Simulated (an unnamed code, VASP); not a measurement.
YN in VASP and in the unnamed code

```
Y N
1.0
     0.00000    2.43850    2.43850
     2.43850    0.00000    2.43850
     2.43850    2.43850    0.00000
Y N
1 1
Cartesian
  0.0530 -0.0530 0.0000
  2.4385 2.4385 2.4385
```

Change from the starting cell: all Y atoms moved +0.075 Å, as atom 1 along Cartesian [1 -1 0].

Alike in both runs: task single point; functional LDA; k mesh 12 × 12 × 12; occupations gaussian, width 0.03 eV; no spin polarisation.

```csv
,VASP,unnamed code
version,VASP 6.6.1,unnamed code
potentials or method,"VASP PAW LDA potentials, release 64 (Y_sv, N)","scalar-relativistic, plane waves, PAW"
plane-wave cutoff (eV),520,420
valence electrons in the cell,16,16
```

|  | VASP | unnamed code | unnamed code less VASP |
| --- | --- | --- | --- |
| gap on the k mesh at the Fermi level (eV) | 0.27 | 0.28 | +0.009 |
| least direct gap on the mesh (eV) | 0.62 | 0.63 | +0.013 |
| pressure (GPa) | -5.6 | -5.8 | -0.17 |
| largest component of the traceless stress (GPa) | 0.42 | 0.42 | -0.002 |
| rms of the force components (eV/Å) | 0.063 | 0.063 | -0.0006 |

Atom by atom the forces differ by 0.001 eV/Å (rms over components).

A k mesh can miss the band edges.

Time and hardware:

|  | VASP | unnamed code |
| --- | --- | --- |
| wall time | not given | 13 s |
| run on | 1 core | 1 thread |
| processor | Intel Xeon Platinum 8559C (Emerald Rapids) | Arm Neoverse N1 |
| launch command | `mpirun -np 1 vasp_std > vasp.out` | `dft run input.yaml --threads 1 --pin off --max-ram 1228MiB --backend cpu --events-out ev --progress --plain --runs-dir out` |

Each time is that of a single run on a host shared with other jobs, which can slow it. A time includes anything else that the run computed. The unnamed code was a development build. These times show the scale of the cost.
